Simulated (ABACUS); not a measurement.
# SiC (Moissanite 3C) (F-43m) in ABACUS: notebook, part 2 of 2

ABACUS 3.10.1. The steps go on from the part before.

### Step 4. Single point, BLYP

run_abacus.py

```python
"""ABACUS run from a structure file: ASE reads it, the script writes STRU, KPT and INPUT."""
import re
import subprocess
import spglib
from ase import Atoms
from ase.io import read
from ase.units import Bohr

atoms = read("SiC.cif")
cell, frac, numbers = spglib.standardize_cell((atoms.cell[:], atoms.get_scaled_positions(), atoms.numbers), to_primitive=True, symprec=1e-4)
atoms = Atoms(numbers=numbers, cell=cell, scaled_positions=frac, pbc=True)  # the primitive cell
atoms = atoms[(-atoms.numbers).argsort(kind="stable")]  # ABACUS lists atoms element by element
pseudo = {'Si': '14_Si_4_1.9_1.9_pbe_n_v1.0.upf', 'C': '06_C_4_1.2_1.2_pbe_n_v1.0.upf'}
orbital = {'Si': 'Si_confined-atom_7au_2s2p1d.orb', 'C': 'C_confined-atom_6au_2s2p1d.orb'}
magmoms = None
kmesh = [9, 9, 9]
params = {
    'suffix': 'SiC',
    'calculation': 'scf',
    'basis_type': 'lcao',
    'pseudo_dir': './',
    'orbital_dir': './',
    'symmetry': 1,
    'dft_functional': 'GGA_X_B88+GGA_C_LYP',
    'ecutwfc': 100,
    'pseudo_rcut': 10,
    'nspin': 1,
    'nbands': 14,
    'ks_solver': 'scalapack_gvx',
    'smearing_method': 'fd',
    'smearing_sigma': 0.00367493,
    'scf_thr': 1e-07,
    'scf_nmax': 100,
    'mixing_type': 'broyden',
    'mixing_beta': 0.7,
    'cal_force': 1,
    'cal_stress': 1,
    'out_mul': 1,
    'out_chg': 1,
}

symbols = atoms.get_chemical_symbols()
elements = list(dict.fromkeys(symbols))
lines = ["ATOMIC_SPECIES"] + [f"{e} {atoms.get_masses()[symbols.index(e)]:.4f} {pseudo[e]}" for e in elements]
if orbital:
    lines += ["", "NUMERICAL_ORBITAL"] + [orbital[e] for e in elements]
lines += ["", "LATTICE_CONSTANT", f"{1 / Bohr:.10f}", "", "LATTICE_VECTORS"]
lines += [" ".join(f"{x:.10f}" for x in v) for v in atoms.cell]
lines += ["", "ATOMIC_POSITIONS", "Direct"]
for e in elements:
    lines += ["", e, "0.0", str(symbols.count(e))]
    for i, p in enumerate(atoms.get_scaled_positions(wrap=False)):
        if symbols[i] == e:
            mag = "" if magmoms is None else " mag " + " ".join(str(x) for x in (magmoms[i] if isinstance(magmoms[i], list) else [magmoms[i]]))
            lines.append(" ".join(f"{x:.10f}" for x in p) + " 1 1 1" + mag)
open("STRU", "w").write("\n".join(lines) + "\n")
open("KPT", "w").write("K_POINTS\n0\nGamma\n%d %d %d 0 0 0\n" % tuple(kmesh))
open("INPUT", "w").write("INPUT_PARAMETERS\n" + "".join(f"{k:<20s}{v}\n" for k, v in params.items()))

done = subprocess.run(['mpirun', '-np', '4', 'abacus'])
if done.returncode:
    raise SystemExit(done.returncode)
log = open("OUT.SiC/running_scf.log").read()
print("final energy (eV):", re.findall(r"FINAL_ETOT_IS (\S+)", log))
```

SiC.cif

```cif
data_SiC
_cell_length_a 4.35800000
_cell_length_b 4.35800000
_cell_length_c 4.35800000
_cell_angle_alpha 90.00000000
_cell_angle_beta 90.00000000
_cell_angle_gamma 90.00000000
_space_group_name_H-M_alt 'F-43m'
_space_group_name_Hall 'F -4 2 3'
_space_group_IT_number 216
loop_
_space_group_symop_operation_xyz
'x,y,z'
'y,-x,-z'
'-x,-y,z'
'-y,x,-z'
'x,-y,-z'
'y,x,z'
'-x,y,-z'
'-y,-x,z'
'z,x,y'
'-z,y,-x'
'z,-x,-y'
'-z,-y,x'
'-z,x,-y'
'z,y,x'
'-z,-x,y'
'z,-y,-x'
'y,z,x'
'-x,-z,y'
'-y,z,-x'
'x,-z,-y'
'-y,-z,x'
'x,z,y'
'y,-z,-x'
'-x,z,-y'
'x,y+1/2,z+1/2'
'y,-x+1/2,-z+1/2'
'-x,-y+1/2,z+1/2'
'-y,x+1/2,-z+1/2'
'x,-y+1/2,-z+1/2'
'y,x+1/2,z+1/2'
'-x,y+1/2,-z+1/2'
'-y,-x+1/2,z+1/2'
'z,x+1/2,y+1/2'
'-z,y+1/2,-x+1/2'
'z,-x+1/2,-y+1/2'
'-z,-y+1/2,x+1/2'
'-z,x+1/2,-y+1/2'
'z,y+1/2,x+1/2'
'-z,-x+1/2,y+1/2'
'z,-y+1/2,-x+1/2'
'y,z+1/2,x+1/2'
'-x,-z+1/2,y+1/2'
'-y,z+1/2,-x+1/2'
'x,-z+1/2,-y+1/2'
'-y,-z+1/2,x+1/2'
'x,z+1/2,y+1/2'
'y,-z+1/2,-x+1/2'
'-x,z+1/2,-y+1/2'
'x+1/2,y,z+1/2'
'y+1/2,-x,-z+1/2'
'-x+1/2,-y,z+1/2'
'-y+1/2,x,-z+1/2'
'x+1/2,-y,-z+1/2'
'y+1/2,x,z+1/2'
'-x+1/2,y,-z+1/2'
'-y+1/2,-x,z+1/2'
'z+1/2,x,y+1/2'
'-z+1/2,y,-x+1/2'
'z+1/2,-x,-y+1/2'
'-z+1/2,-y,x+1/2'
'-z+1/2,x,-y+1/2'
'z+1/2,y,x+1/2'
'-z+1/2,-x,y+1/2'
'z+1/2,-y,-x+1/2'
'y+1/2,z,x+1/2'
'-x+1/2,-z,y+1/2'
'-y+1/2,z,-x+1/2'
'x+1/2,-z,-y+1/2'
'-y+1/2,-z,x+1/2'
'x+1/2,z,y+1/2'
'y+1/2,-z,-x+1/2'
'-x+1/2,z,-y+1/2'
'x+1/2,y+1/2,z'
'y+1/2,-x+1/2,-z'
'-x+1/2,-y+1/2,z'
'-y+1/2,x+1/2,-z'
'x+1/2,-y+1/2,-z'
'y+1/2,x+1/2,z'
'-x+1/2,y+1/2,-z'
'-y+1/2,-x+1/2,z'
'z+1/2,x+1/2,y'
'-z+1/2,y+1/2,-x'
'z+1/2,-x+1/2,-y'
'-z+1/2,-y+1/2,x'
'-z+1/2,x+1/2,-y'
'z+1/2,y+1/2,x'
'-z+1/2,-x+1/2,y'
'z+1/2,-y+1/2,-x'
'y+1/2,z+1/2,x'
'-x+1/2,-z+1/2,y'
'-y+1/2,z+1/2,-x'
'x+1/2,-z+1/2,-y'
'-y+1/2,-z+1/2,x'
'x+1/2,z+1/2,y'
'y+1/2,-z+1/2,-x'
'-x+1/2,z+1/2,-y'
loop_
_atom_site_label
_atom_site_type_symbol
_atom_site_symmetry_multiplicity
_atom_site_Wyckoff_symbol
_atom_site_fract_x
_atom_site_fract_y
_atom_site_fract_z
_atom_site_occupancy
Si1 Si 4 a 0.0000000000 0.0000000000 0.0000000000 1
C1 C 4 c 0.2500000000 0.2500000000 0.2500000000 1
```

Potentials or basis: SPMS ONCV 1.0 PBE, DZP LCAO (the cutoffs set its grid).

On the command line:

```bash
$ OMP_NUM_THREADS=1 python run_abacus.py > log
```

running log:

```text
ABACUS v3.10.1

               Atomic-orbital Based Ab-initio Computation at UStc

 ------------------------------------------------------------------------------------

 READING GENERAL INFORMATION
                           global_out_dir = OUT.SiC/
                           global_in_card = INPUT
                               pseudo_dir = ./
[... 8 lines left out ...]

 READING ATOM TYPE 1
                               atom label = Si
                      L=0, number of zeta = 2
                      L=1, number of zeta = 2
                      L=2, number of zeta = 1
             number of atom for this type = 1

 READING ATOM TYPE 2
                               atom label = C
                      L=0, number of zeta = 2
                      L=1, number of zeta = 2
                      L=2, number of zeta = 1
             number of atom for this type = 1

                        TOTAL ATOM NUMBER = 2
DIRECT COORDINATES
    atom                   x                   y                   z     mag                  vx                  vy                  vz
taud_Si1            0.0000000000        0.0000000000        0.0000000000  0.0000        0.0000000000        0.0000000000        0.0000000000
taud_C1            0.2500000000        0.2500000000        0.2500000000  0.0000        0.0000000000        0.0000000000        0.0000000000

[... 361 lines left out ...]

 STATE ENERGY(eV) AND OCCUPATIONS    NSPIN == 1
 1/35 kpoint (Cartesian) = 0.0000 0.0000 0.0000 (617 pws)
       1       -5.24840     0.00274348
       2        9.98746     0.00274348
       3        9.98746     0.00274348
       4        9.98746     0.00274348
       5        17.2914    1.01584e-58
       6        17.3988    1.18430e-59
       7        17.3988    1.18430e-59
       8        17.3988    1.18430e-59
       9        24.7399        0.00000
      10        24.7399        0.00000
      11        27.7559        0.00000
      12        29.7121        0.00000
      13        29.7121        0.00000
      14        29.7121        0.00000
[... 66 lines left out ...]
       1       -4.94974      0.0164609
       2        9.11913      0.0164609
       3        9.42427      0.0164609
       4        9.42427      0.0164609
       5        16.5943    6.90795e-52
       6        18.0193    2.89591e-64
       7        18.2665    2.06543e-66
       8        18.2665    2.06543e-66
       9        22.4429        0.00000
      10        25.1006        0.00000
      11        28.8683        0.00000
      12        30.2019        0.00000
      13        30.2019        0.00000
      14        32.3031        0.00000

[... levels at 29 further k points ...]

 correction force for each atom along direction 1 is 0.00500523
 correction force for each atom along direction 2 is -0.00460772
 correction force for each atom along direction 3 is -0.00662701
------------------------------------------------------------------------------------------
 TOTAL-FORCE (eV/Angstrom)
------------------------------------------------------------------------------------------
                       Si1         0.0000000000         0.0000000000         0.0000000000
                        C1         0.0000000000         0.0000000000         0.0000000000
------------------------------------------------------------------------------------------

----------------------------------------------------------------
 TOTAL-STRESS (KBAR)
----------------------------------------------------------------
       141.6771008581         0.0000000000        -0.0000000000
         0.0000000000       141.6771008581        -0.0000000000
        -0.0000000000        -0.0000000000       141.6771008581
----------------------------------------------------------------
 TOTAL-PRESSURE: 141.677101 KBAR

 --------------------------------------------
 !FINAL_ETOT_IS -276.6118391236092862 eV
 --------------------------------------------
```

INPUT:

```text
INPUT_PARAMETERS
suffix              SiC
calculation         scf
basis_type          lcao
pseudo_dir          ./
orbital_dir         ./
symmetry            1
dft_functional      GGA_X_B88+GGA_C_LYP
ecutwfc             100
pseudo_rcut         10
nspin               1
nbands              14
ks_solver           scalapack_gvx
smearing_method     fd
smearing_sigma      0.00367493
scf_thr             1e-07
scf_nmax            100
mixing_type         broyden
mixing_beta         0.7
cal_force           1
cal_stress          1
out_mul             1
out_chg             1
```

STRU:

```text
ATOMIC_SPECIES
Si 28.0850 14_Si_4_1.9_1.9_pbe_n_v1.0.upf
C 12.0110 06_C_4_1.2_1.2_pbe_n_v1.0.upf

NUMERICAL_ORBITAL
Si_confined-atom_7au_2s2p1d.orb
C_confined-atom_6au_2s2p1d.orb

LATTICE_CONSTANT
1.8897261258

LATTICE_VECTORS
0.0000000000 2.1790000000 2.1790000000
2.1790000000 0.0000000000 2.1790000000
2.1790000000 2.1790000000 0.0000000000

ATOMIC_POSITIONS
Direct

Si
0.0
1
0.0000000000 0.0000000000 -0.0000000000 1 1 1

C
0.0
1
0.2500000000 0.2500000000 0.2500000000 1 1 1
```

What came out:

* Free energy: -276.6118 eV
* Pressure: 14.2 GPa
* Band gap on the k mesh: 1.85 eV, indirect (least direct gap 4.93 eV)
* Mulliken charges: Si +0.29; C -0.29 e

Caveat: the atomic orbitals were generated for these runs and aren't a published set; Mulliken charges move with the basis; the potentials were made for another functional, which shifts forces and pressure; an odd mesh through Γ misses points on the zone boundary, where band edges often lie; the basis of atomic orbitals isn't converged, which shifts pressures, moduli and gaps.

### Step 5. The runs side by side

| level | potentials or basis | k mesh | cutoff (eV) | SCF threshold on the density | eigensolver | gap on the mesh (eV) | pressure (GPa) |
| --- | --- | --- | --- | --- | --- | --- | --- |
| WC | SG15 ONCV 1.2 PBE, plane waves | 8 × 8 × 8 | 1116 | 1e-08 | dav | 1.27 | 2.4 |
| SCAN | SG15 ONCV 1.2 PBE, plane waves | 6 × 6 × 6 | 1293 | 1e-08 | dav | 1.69 | 1.3 |
| BLYP | SPMS ONCV 1.0 PBE, DZP LCAO (the cutoffs set its grid) | 9 × 9 × 9 | 1361 | 1e-07 | scalapack_gvx | 1.85 | 14.2 |

Alike in all rows: task single point; no spin polarisation; cell as given; smearing fermi-dirac 0.05 eV.

Caveats: the potentials were made for another functional, which shifts forces and pressure; the atomic orbitals were generated for these runs and aren't a published set (some runs); an odd mesh through Γ misses points on the zone boundary, where band edges often lie (some runs); the basis of atomic orbitals isn't converged, which shifts pressures, moduli and gaps (some runs).

Total energies depend on the potentials used, so only differences within one code and one set of settings carry meaning.

### Step 6. Comparison with measurements

Step 2. Measured gap of SiC: 2.4 eV (indirect; quoted in “Insight into the structural, elastic and electronic properties of a new orthorhombic 6O-SiC polytype”, 2020, pmc:7200658). This calculation gives 1.27 eV (-1.13 eV). The value is that of WC on a finite k mesh, which can miss the band edges, without temperature or zero-point motion. Semilocal functionals fall short of measured gaps as a rule.

Step 3. Against the measured gap of SiC, 2.4 eV (indirect; quoted in “Insight into the structural, elastic and electronic properties of a new orthorhombic 6O-SiC polytype”, 2020, pmc:7200658), the calculated 1.69 eV is off by -0.71 eV. The value is that of SCAN on a finite k mesh, which can miss the band edges, without temperature or zero-point motion.

Step 4. The gap isn't set beside the deposited one, since this odd mesh misses points on the zone boundary.
